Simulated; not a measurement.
**CrN: which magnetic state is lowest?**

The calculation used DFT r2SCAN, scalar-relativistic, plane waves, PAW.

```yaml
crystal:
  lattice:
    - [2.67179, 0.00000, 0.00000]
    - [-1.33589, 2.31383, 0.00000]
    - [0.00000, 0.00000, 2.57894]
  atoms:
    - { symbol: Cr, position: [0.66667, 0.33333, 0.50000] }
    - { symbol: N, position: [0.33333, 0.66667, 0.00000] }
```

```
plane-wave cutoff                               : 500 eV
Γ-centred k-mesh                                : 18×18×16
occupation rule                                 : Gaussian smearing, 0.1 eV
list of starting moments (μB, in atom order)    : 4.5 0
check for lower electronic states after the SCF : off
```

All runs keep this geometry, which isn't relaxed for the lowest state (largest force there 0.000 eV/Å, pressure -0.9 GPa) and needn't be a stable compound; relaxing each order can shift differences of a few meV. r2SCAN tends to overstate moments in metals, so a weak moment here may be absent in the real material. Site moments are spin moments in atom-centred spheres that scale with the neighbour distance. The states are those that the runs reached from these starts; a lower one can exist. No antiferromagnetic start is among these.

```tsv
start	ends	energy above lowest (meV/atom)	site moments (μB)	gap on mesh (eV)	P (GPa)
no spin	non-magnetic	5.19	none over 0.05	metal	-2.2
large parallel starting moments	ferromagnetic	0.00	Cr +0.43, N -0.07	metal	-0.9
```

Cost: 2 runs of about 3.1 core-minutes in all, on Arm Neoverse V1 (shared hosts).